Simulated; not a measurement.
## InGaAs2 under changes of volume

One of the cells (26.607 Å³/atom); the others are scaled copies at fixed shape and fractional positions:

```xyz
4
Lattice="4.2250 0.0000 0.0000 0.0000 4.2250 0.0000 0.0000 0.0000 5.9621" Properties=species:S:1:pos:R:3 pbc="T T T"
In    0.0000    0.0000    2.9811
As    0.0000    2.1125    1.3804
As    2.1125    0.0000    4.5818
Ga    2.1125    2.1125    0.0000
```

The cell comes from a database or a generator and needn't be the stable form of this composition.

| Property | Result |
| --- | --- |
| Program | unnamed code |
| Functional | PBE |
| Potentials or basis | built-in PAW |
| Cutoff | 420 eV (not typed: the program's choice for these potentials) |
| k mesh | 6 × 6 × 5 |
| Occupations | fermi-dirac, width 0.05 eV |
| Spin | no spin polarisation |

| volume (Å³/atom) | energy over the lowest point (meV/atom) | pressure (GPa) | largest force (eV/Å) |
| --- | --- | --- | --- |
| 25.011 | 17.94 | 3.8 | 0.128 |
| 25.543 | 7.65 | 2.4 | 0.103 |
| 26.075 | ? | ? | ? |
| 26.607 | 0.00 | 0.0 | 0.059 |
| 27.139 | 1.76 | -1.0 | 0.039 |
| 27.671 | 6.70 | -1.9 | 0.021 |
| 28.203 | 14.49 | -2.7 | 0.005 |

Task: What does the run at 26.075 Å³/atom give?

Result: Energy over the lowest point 1.82 meV/atom; pressure 1.1 GPa; largest force 0.080 eV/Å.

Worked out: A Birch-Murnaghan fit of order 3 (a polynomial in V^(-2/3)) to the other rows has its minimum at 26.60 Å³/atom with B0 = V·E''(V) = 54 GPa and B' = 4.6 at fixed shape and positions, which overstates the stiffness. It gives 1.83 meV/atom at 26.075 Å³/atom, against the run's 1.82, and -dE/dV = 1.1 GPa, against 1.1.

Energies are extrapolated to zero smearing.

Run times: 7 timed runs behind this (PBE single point; inputs of 4 atoms) took 2.1 to 3.2 s of wall time each (median 2.5 s), on 2 threads of Intel Xeon Platinum 8581C (Emerald Rapids). Launch command: `dft run input.yaml --threads 2 --pin off --max-ram 5120MiB --backend cpu --events-out ev --progress --plain --runs-dir out`. The hosts were shared, and the program was a development build.
